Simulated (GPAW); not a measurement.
The system is MgB2.

```
CELL_PARAMETERS angstrom
3.08500 0.00000 0.00000
-1.54250 2.67169 0.00000
0.00000 0.00000 3.52300
ATOMIC_POSITIONS crystal
Mg 0.00000 0.00000 0.00000
B 0.66667 0.33333 0.50000
B 0.33333 0.66667 0.50000
```

- Program: GPAW 26.7.0
- Task: relaxation of cell and atoms
- Functional: PBEsol
- Dispersion: D3(BJ)
- Potentials or basis: PAW data sets generated in the run's folder for this functional
- Cutoff: 800 eV
- Basis: pw
- k mesh: 7 × 7 × 6
- Occupations: fermi-dirac, width 0.05 eV
- Spin: no spin polarisation

At the start: pressure -7.2 GPa; volume 9.68 Å³/atom.

How do energy, volume and symmetry change on relaxing?

Over 7 steps the energy falls by 10.1 meV/atom and the volume is 9.23 Å³/atom (-4.6 %); space group P6/mmm (No. 191, to 0.05 Å).

Step by step:
```
step  energy change (eV)  largest force (eV/Å)  pressure (GPa)  volume (Å³)
   1              0.0000                0.0000           -7.22        29.04
   2             -0.0076                0.0000           -6.33        28.86
   3             -0.0299                0.0000            0.15        27.68
   4             -0.0301                0.0000           -0.11        27.72
   5             -0.0302                0.0000           -0.31        27.75
   6             -0.0304                0.0000           -0.36        27.74
   7             -0.0304                0.0000           -0.18        27.69
```

Final structure:
```
Mg B
1.0
     3.03844    0.00000    0.00000
    -1.51922    2.63137    0.00000
     0.00000    0.00000    3.46388
Mg B
1 2
Direct
  0.00000 0.00000 0.00000
  0.66667 0.33333 0.50000
  0.33333 0.66667 0.50000
```

Caveat: the real-space grid changes only in steps as the cell moves; pairwise dispersion overbinds metals, which lowers pressure and volume.

The PBEsol+D3(BJ) cell relaxation behind this (3 atoms in its input) needed 39 s on one thread of Intel Xeon 6975P-C (Granite Rapids). The host was shared, so the time is rough.
